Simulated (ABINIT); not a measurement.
The system is Si.

```
Si
1.0
     2.62054    0.00000    0.00000
    -1.31027    2.26946    0.00000
     0.00000    0.00000    2.46635
Si
1
Direct
  0.00000 0.00000 0.00000
```

This isn't the form of Si at room conditions, which is diamond.

Base run:

```yaml
Program: ABINIT 10.8.3 (patched build)
Functional: PBEsol
Potentials_or_basis: JTH PAW PBE v2.0
Cutoff: 490 eV
k_mesh: 12 × 12 × 11
Occupations: fermi-dirac, width 0.05 eV
Spin: no spin polarisation
```

Its results: band gap on the k mesh none (metal or under the smearing width); pressure 0.6 GPa.

Task: The run is repeated on the same cell with these changes: functional from PBEsol to AM05. What comes out?

Result: Band gap on the k mesh none (metal or under the smearing width); pressure -0.9 GPa.

Caveats: the PAW data sets were made with another functional, which shifts forces and pressure a little.

Wall-clock times: PBEsol band structure, 11 s; AM05 band structure, 11 s. They ran on one thread of Arm Neoverse V1. Launch command: `abinit run.abi > log 2>&1`. This isn't a like-for-like benchmark. The hosts were shared with other jobs.
